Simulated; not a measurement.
SnTe:

```
CELL_PARAMETERS angstrom
0.00000 3.61115 3.61115
3.61115 0.00000 3.61115
3.61115 3.61115 0.00000
ATOMIC_POSITIONS crystal
Te 0.25000 0.25000 0.25000
Sn 0.00000 0.00000 0.00000
```

Measurements of this composition are mostly on another form, of space group No. 225.

Base run:

| Property | Result |
| --- | --- |
| Program | unnamed code |
| Functional | PBEsol |
| Potentials or basis | all-electron LAPW, scalar-relativistic |
| Cutoff | 189 eV (chosen from the basis error) |
| Basis error allowed | 0.001 eV/atom |
| k mesh | 7 × 7 × 7 |
| Occupations | fermi-dirac, width 0.05 eV |
| Spin | no spin polarisation |

Its results: band gap on the k mesh 0.29 eV, indirect (least direct gap 0.79 eV); pressure -1.4 GPa.

Q: The run is repeated on the same cell with these changes: functional from PBEsol to r2SCAN. What comes out?

A: Band gap on the k mesh 0.40 eV, indirect (least direct gap 0.93 eV); pressure -0.6 GPa.

r2SCAN gives the wider gap, since meta-GGAs in the generalised Kohn-Sham scheme recover part of the derivative discontinuity.

Caveats: spin-orbit coupling is left out, which moves the levels of the heavy elements; the mesh misses the band edges, which the band path finds closer together.

Wall-clock times with 2 atoms in the input: PBEsol band structure, 15 s; r2SCAN band structure, 24 s. They ran on one thread of Intel Xeon Platinum 8375C (Ice Lake). The times give a sense of scale, and aren't a controlled comparison. The hosts were shared, and the program was a development build.
